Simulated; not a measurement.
Input and command of a calculation (plane waves; scalar-relativistic PAW potentials unless the input names others):

```yaml
crystal:
  lattice:
    - [4.2536272377, -4.59121085, 0.0008145467]
    - [4.2536272377, 4.59121085, 0.0008145467]
    - [-0.8146668877, 0.0, 6.0778457178]
  atoms:
    - { symbol: Cr, position: [0.4884485496, 0.5115514504, 0.0], spin: 2.26 }
    - { symbol: P, position: [0.657405199, 0.9562687289, 0.9198874793] }
    - { symbol: P, position: [0.0437312711, 0.342594801, 0.0801125207] }
    - { symbol: S, position: [0.5063506075, 0.8628042888, 0.1818224079] }
    - { symbol: S, position: [0.8045357888, 0.4683320082, 0.2367845181] }
    - { symbol: S, position: [0.6328112791, 0.6793805394, 0.713797126] }
    - { symbol: S, position: [0.9967331412, 0.0032668588, 0.0] }
    - { symbol: S, position: [0.3206194606, 0.3671887209, 0.286202874] }
    - { symbol: S, position: [0.5316679918, 0.1954642112, 0.7632154819] }
    - { symbol: S, position: [0.1371957112, 0.4936493925, 0.8181775921] }
basis:
  ecutwfc: 420
kpoints:
  mp_grid: { grid: [6, 6, 6] }
hamiltonian:
  xc: pbe
  dispersion: d3bj
  hubbard: { sites: [{ species: P, l: f, u_eff: 30.0 }] }
scf:
  occupations: { method: gaussian, width: 0.1 }
  max_iter: 50
output:
  forces: true
  eigenvalues: true
  stress: true
magnetization:
  spin_polarized: true
```

```bash
dft run input.yaml --threads 4 --pin off --max-ram 9216MiB --backend cpu --events-out ev --progress --plain --runs-dir out
```

Question: Will this input run?

Answer: The program refuses it, because of a U on a shell that isn't there (hamiltonian.hubbard: not typed → {"sites": [{"species": "P", "l": "f", "u_eff": 30.0}]}). Without that key it is accepted.

Abridged log:
```
Error: inconsistent input (hamiltonian.hubbard.sites[].l, hamiltonian.hubbard.sites[].shell): the file of P doesn't list 4f, and it can't be added: PBE doesn't bind the shell 4f of the free atom, whose level lies at +1.11 eV. Type an atom or ion with it (hamiltonian.pseudopotentials.projection_atoms), take another file or name another shell
```